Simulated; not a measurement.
The cell is CsPb2Cl5 (I4/mcm) from a database structure; cell and atoms were relaxed with r2SCAN. It is tetragonal, I4/mcm (No. 140); a = 8.145 Å, c = 15.021 Å in the conventional setting, 31.14 Å³ an atom. Cs has 10 Cl at 3.62–3.76 Å; Pb has 8 Cl at 2.77–3.21 Å; Cl has 4 Pb at 3.03 Å and 2 Cs at 3.76 Å; Cl has 3 Pb at 2.77–3.21 Å and 2 Cs at 3.62 Å.

```yaml
crystal:
  lattice:
    - [-4.07231, 4.07231, 7.51034]
    - [4.07231, -4.07231, 7.51034]
    - [4.07231, 4.07231, -7.51034]
  atoms:
    - { symbol: Cs, position: [0.25000, 0.25000, 0.00000] }
    - { symbol: Cs, position: [0.75000, 0.75000, 0.00000] }
    - { symbol: Pb, position: [0.83266, 0.33266, 0.16533] }
    - { symbol: Pb, position: [0.66734, 0.83266, 0.50000] }
    - { symbol: Pb, position: [0.33266, 0.16734, 0.50000] }
    - { symbol: Pb, position: [0.16734, 0.66734, 0.83467] }
    - { symbol: Cl, position: [0.00000, 0.00000, 0.00000] }
    - { symbol: Cl, position: [0.50000, 0.50000, 0.00000] }
    - { symbol: Cl, position: [0.96903, 0.77825, 0.50000] }
    - { symbol: Cl, position: [0.77825, 0.27825, 0.80921] }
    - { symbol: Cl, position: [0.46903, 0.96903, 0.19079] }
    - { symbol: Cl, position: [0.27825, 0.46903, 0.50000] }
    - { symbol: Cl, position: [0.72175, 0.53097, 0.50000] }
    - { symbol: Cl, position: [0.53097, 0.03097, 0.80921] }
    - { symbol: Cl, position: [0.22175, 0.72175, 0.19079] }
    - { symbol: Cl, position: [0.03097, 0.22175, 0.50000] }
```

3 runs of the program on this cell differ in the functional (and in the settings that go with it). Levels are in eV from each run's valence top; v1 is the last filled band, c1 the first empty one.

Run A, mean stress +0.2 GPa (compression positive):
```
point     v4     v3     v2     v1    c1    c2
    Γ  -0.74  -0.55  -0.26  -0.26  5.55  5.82
    X  -0.30  -0.28  -0.19  -0.12  5.57  5.59
    P  -0.28  -0.28  -0.15  -0.15  5.58  5.58
    N  -0.60  -0.60  -0.03  -0.03  6.09  6.09
```

Run B, mean stress 0.0 GPa (compression positive):
```
point     v4     v3     v2     v1    c1    c2
    Γ  -0.53  -0.50  -0.24  -0.24  4.29  4.60
    X  -0.26  -0.24  -0.19  -0.13  4.35  4.36
    P  -0.24  -0.24  -0.16  -0.16  4.36  4.36
    N  -0.53  -0.53  -0.02  -0.02  4.83  4.83
```

Run C, mean stress +0.3 GPa (compression positive):
```
point     v4     v3     v2     v1    c1    c2
    Γ  -0.71  -0.54  -0.25  -0.25  4.85  5.11
    X  -0.29  -0.27  -0.19  -0.12  4.87  4.89
    P  -0.27  -0.27  -0.15  -0.15  4.88  4.88
    N  -0.59  -0.59  -0.03  -0.03  5.38  5.38
```

Question: Match the runs to r2SCAN, HSE06, PBE0.

Answer: A is PBE0, B is r2SCAN, C is HSE06. In order of the gap: r2SCAN 4.26, HSE06 4.82, PBE0 5.52 eV.

Calculated for a static, non-magnetic cell.

Spin-orbit coupling is left out; in compounds of Pb, Bi, Tl or Hg it can lower a gap by up to about 1 eV, split its edges or invert the bands.

The program warns that its thresholds are loose for a hybrid's stress.

Wall times with 16 atoms in the input: PBE band structure, 9.3 s; r2SCAN single point, 14 s; PBE relaxation, 41 s; r2SCAN relaxation, 54 s; PBE0 single point, 6.2 min; HSE06 single point, 6.7 min. They ran on one NVIDIA H100 GPU, with 2 threads of AMD EPYC 7R13 (Zen 3). The times give a sense of scale, and aren't a controlled comparison. The hosts were shared, so the times are rough. The program was a development build.
